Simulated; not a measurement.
**Na2AlSi3HO9: ²³Na nuclear quadrupole resonance**

Cell: a COD entry whose atoms were relaxed with PBE, the cell held.

```cif
data_Na2AlSi3HO9
_symmetry_space_group_name_H-M 'P-1'
_symmetry_Int_Tables_number 2
_cell_length_a 7.1814
_cell_length_b 7.2474
_cell_length_c 8.6432
_cell_angle_alpha 80.229
_cell_angle_beta 79.230
_cell_angle_gamma 64.328
loop_
_atom_site_label
_atom_site_type_symbol
_atom_site_symmetry_multiplicity
_atom_site_Wyckoff_symbol
_atom_site_fract_x
_atom_site_fract_y
_atom_site_fract_z
Na1 Na 2 i 0.3901 0.7851 0.9459
Na3 Na 2 i 0.2359 0.5835 0.5579
Al Al 2 i 0.0447 0.1952 0.1455
Si7 Si 2 i 0.1911 0.0573 0.6348
Si9 Si 2 i 0.4190 0.9063 0.3045
Si11 Si 2 i 0.1102 0.5966 0.1867
H H 2 i 0.4167 0.5659 0.2531
O15 O 2 i 0.1330 0.8667 0.7089
O17 O 2 i 0.4727 0.6678 0.3527
O19 O 2 i 0.9909 0.2829 0.6488
O21 O 2 i 0.3012 0.0035 0.1459
O23 O 2 i 0.0194 0.4264 0.2003
O25 O 2 i 0.3694 0.0471 0.7342
O27 O 2 i 0.0487 0.7674 0.0353
O29 O 2 i 0.3649 0.4949 0.1824
O31 O 2 i 0.2709 0.0512 0.4470
```

One atom of each set is listed.

All values are calculated (DFT, PBE, plane waves and PAW, scalar-relativistic, 420 eV cutoff, Γ-centred 3×3×3 k-points, Fermi–Dirac smearing 0.02 eV), not measured.

²³Na: I = 3/2, Q = 104.0 mb (year-2017 value). Static lattice, zero field.

Task: Predict the zero-field ²³Na lines of each site.

Result: For I = 3/2 there is one line, ν = (|C_Q|/2)(1 + η²/3)^½.

```json
{"site": "Na1", "atoms": "2", "V_zz (10²¹ V/m²)": "-1.25", "C_Q (MHz)": "-3.14", "η": "0.97", "line frequencies (MHz)": "1.80"}
{"site": "Na3", "atoms": "2", "V_zz (10²¹ V/m²)": "1.15", "C_Q (MHz)": "2.89", "η": "0.64", "line frequencies (MHz)": "1.54"}
```

Cost: the run behind this (32 atoms in its input) took 5.3 min on one thread of Arm Neoverse V1. Command: `dft run input.yaml --threads 1 --pin off --max-ram 3072MiB --backend cpu --events-out ev --progress --plain --runs-dir out`. The host was shared, and the program was a development build.
